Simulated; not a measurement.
**ZnCdSe2: the effect of exact exchange**

ZnCdSe2:

```
CELL_PARAMETERS angstrom
4.15045 0.00000 0.00000
0.00000 4.15045 0.00000
0.00000 0.00000 5.96197
ATOMIC_POSITIONS crystal
Cd 0.00000 0.00000 0.00000
Se 0.50000 0.00000 0.27392
Se 0.00000 0.50000 0.72608
Zn 0.50000 0.50000 0.50000
```

The cell comes from a database or a generator and needn't be the stable form of this composition.

Alike in all runs:

```yaml
Program: an electronic-structure code
Task: single point
Functional: HSE06 form with a typed share of exact exchange
Potentials_or_basis: built-in PAW
Cutoff: "420 eV (not typed: the program's choice for these potentials)"
k_mesh: 4 × 4 × 3
Occupations: fermi-dirac, width 0.05 eV
Spin: no spin polarisation
```

Question: One run gave: gap on the mesh 0.98 eV; pressure 1.5 GPa; largest force 0.04 eV/Å. Which exact exchange did it use?
A. 0.05
B. 0.1
C. 0.15
D. 0.2

Answer: A.

| exact exchange | gap on the mesh (eV) | pressure (GPa) | largest force (eV/Å) |
| --- | --- | --- | --- |
| 0.05 | 0.98 | 1.5 | 0.04 |
| 0.1 | 1.18 | 1.3 | 0.06 |
| 0.15 | 1.39 | 1.0 | 0.07 |
| 0.2 | 1.60 | 0.8 | 0.08 |

Caveats: odd divisions of the mesh miss points on the zone boundary, where band edges often lie, so the gap on the mesh can be too wide; the PAW data sets come from PBE, with cores solved anew for the run's functional, which leaves a small shift of forces and pressure; the thresholds are loose for stress.

Timing: 4 timed runs behind this (inputs of 4 atoms) needed 52 to 86 s of wall time each, on 2 threads of Intel Xeon at 2.7 GHz. Launch command: `dft run input.yaml --threads 2 --pin off --max-ram 5632MiB --backend cpu --events-out ev --progress --plain --runs-dir out`. The hosts were shared, and the program was a development build.
